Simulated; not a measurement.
NbRu under changes of volume

One of the cells (16.139 Å³/atom); the others are scaled copies at fixed shape and fractional positions:

```
Ru Nb
1.0
     3.18400    0.00000    0.00000
     0.00000    3.18400    0.00000
     0.00000    0.00000    3.18400
Ru Nb
1 1
Direct
  0.50000 0.50000 0.50000
  0.00000 0.00000 0.00000
```

```yaml
Program: an electronic-structure code
Functional: HSE06
Potentials_or_basis: built-in PAW
Cutoff: "420 eV (not typed: the program's choice for these potentials)"
k_mesh: 6 × 6 × 6
Occupations: fermi-dirac, width 0.05 eV
Spin: no spin polarisation
```

| volume (Å³/atom) | energy over the lowest point (meV/atom) | pressure (GPa) |
| --- | --- | --- |
| 15.171 | 6.36 | 6.3 |
| 15.494 | 0.00 | 0.4 |
| 15.817 | 4.86 | -4.8 |
| 16.139 | 19.72 | -9.5 |
| 16.462 | 43.52 | -13.7 |
| 16.785 | ? | ? |
| 17.108 | 114.17 | -20.8 |

**Question.** What does the run at 16.785 Å³/atom give?

**Answer.** Energy over the lowest point 75.28 meV/atom; pressure -17.5 GPa.

Worked out: A Birch-Murnaghan fit of order 3 (a polynomial in V^(-2/3)) to the other rows has its minimum at 15.51 Å³/atom with B0 = V·E''(V) = 266 GPa and B' = 4.5. It gives 75.30 meV/atom at 16.785 Å³/atom, against the run's 75.28, and -dE/dV = -17.6 GPa, against -17.5.

Energies are extrapolated to zero smearing.

Caveats: the PAW data sets come from PBE, with cores solved anew for the run's functional, which leaves a small shift of forces and pressure; the thresholds are loose for stress.

Timing: 7 timed runs behind this (HSE06 single point; inputs of 2 atoms) took 24 to 43 s of wall time each (median 33 s), on one NVIDIA H100 GPU, with 2 threads of AMD EPYC 7R13 (Zen 3). The hosts were shared, and the program was a development build.
